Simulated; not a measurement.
# PaO: changes ranked by their effect on the pressure

```yaml
crystal:
  lattice:
    - [0.00000, 2.46130, 2.46130]
    - [2.46130, 0.00000, 2.46130]
    - [2.46130, 2.46130, 0.00000]
  atoms:
    - { symbol: Pa, position: [0.50000, 0.50000, 0.50000] }
    - { symbol: O, position: [0.00000, 0.00000, 0.00000] }
```

Atoms are numbered in the order listed.

The cell is COD entry 1537781, as deposited and not checked against the literature; nothing was relaxed.

Semilocal functionals without a Hubbard term describe localised f shells poorly; where the shell is localised, the real material differs.

Theory: DFT, PBE, all-electron LAPW, scalar-relativistic.

Settings: a Γ-centred 11×11×11 k mesh, Fermi–Dirac smearing of 0.01 eV, basis error target 0.25 meV/atom, no spin polarisation.

Spin–orbit coupling is off unless a change turns it on.

In this reference run the pressure is 1.3 GPa (positive in compression). Each change below is made alone, on the same k mesh, with fractional coordinates held unless an atom is moved; x, y and z are the Cartesian axes.

Order the changes by the shift of the pressure, most negative first.
A. no relativity
B. z strained by +2 % at fixed volume
C. spin-orbit coupling on
D. volume scaled by 1.02
E. functional lda
F. volume scaled by 0.98

E (-11.3 GPa), D (-3.9 GPa), C (0.0 GPa), B (+0.4 GPa), F (+4.4 GPa), A (+18.5 GPa).

Timing: 7 timed runs behind this (inputs of 2 atoms) took 35 s to 5 min of wall time each (median 47 s), on one thread (processor not recorded). The program was a development build.
